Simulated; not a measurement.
Density of states of SrPd₂ (Fd-3m, a = 7.931 Å, b = 7.931 Å, c = 7.931 Å, α = 90.00°, β = 90.00°, γ = 90.00°), in states per eV and primitive cell, averaged over bins of 0.4 eV. Method: DFT PBE, scalar-relativistic, plane waves, PAW.

Cutoff 420 eV; k points 8×8×8 on the computed 6-atom cell (Γ-centred); Gaussian smearing, width 0.10 eV; no spin polarisation.

The cell is relaxed at this level. The states (both spins) are summed by tetrahedra on a 12×12×12 mesh at the self-consistent density. Energies are bin centres; the table starts no lower than −8 eV and ends at 6 eV, or lower where the solved bands end.

It is a metal at this level.

```csv
E − E_F (eV),total,Pd 4d,Sr 5s,Sr 4p,Pd 4s
-5.65,0.21,0.05,0.13,0.00,0.01
-5.25,0.60,0.19,0.32,0.00,0.02
-4.85,1.31,0.64,0.46,0.01,0.03
-4.45,2.11,1.33,0.37,0.01,0.02
-4.05,4.00,3.16,0.38,0.01,0.02
-3.65,11.47,10.06,0.72,0.03,0.03
-3.25,16.52,14.87,1.04,0.07,0.02
-2.85,12.00,11.00,0.37,0.06,0.01
-2.45,13.10,11.75,0.35,0.05,0.01
-2.05,11.84,10.25,0.32,0.03,0.01
-1.65,18.83,17.31,0.24,0.03,0.00
-1.25,9.11,8.22,0.15,0.00,0.00
-0.85,4.12,3.39,0.14,0.00,0.00
-0.45,3.13,2.60,0.10,0.00,0.00
-0.05,2.59,1.54,0.44,0.01,0.00
0.35,2.74,0.62,0.56,0.01,0.01
0.75,1.64,0.23,0.37,0.01,0.00
1.15,2.94,0.30,0.95,0.01,0.00
1.55,2.94,0.27,0.41,0.01,0.00
1.95,4.45,0.45,0.11,0.00,0.00
2.35,4.80,0.39,0.07,0.00,0.00
2.75,9.41,0.33,0.02,0.00,0.00
3.15,3.47,0.12,0.01,0.00,0.00
3.55,1.50,0.05,0.02,0.00,0.00
3.95,2.16,0.06,0.09,0.00,0.00
4.35,2.46,0.06,0.10,0.00,0.00
4.75,1.05,0.02,0.02,0.00,0.00
5.15,2.35,0.04,0.01,0.00,0.00
5.55,2.35,0.03,0.00,0.00,0.00
```

The columns after the total are the main Löwdin projections on the occupied valence shells of the potentials; 2 others are left out. The rest of the total lies in those, in shells that are empty in the free atom, which aren't projected, and between the atoms.

Cost: 3 timed runs behind this took 2.9 to 79 s of wall time each, on one thread of Arm Neoverse V1 (where recorded). Of these: PBE single point, 79 s. Launch command of the longest: `dft run input.yaml --threads 1 --pin off --max-ram 2560MiB --backend cpu --events-out ev --progress --plain --runs-dir out`. Some hosts were shared with other jobs. The program was a development build.
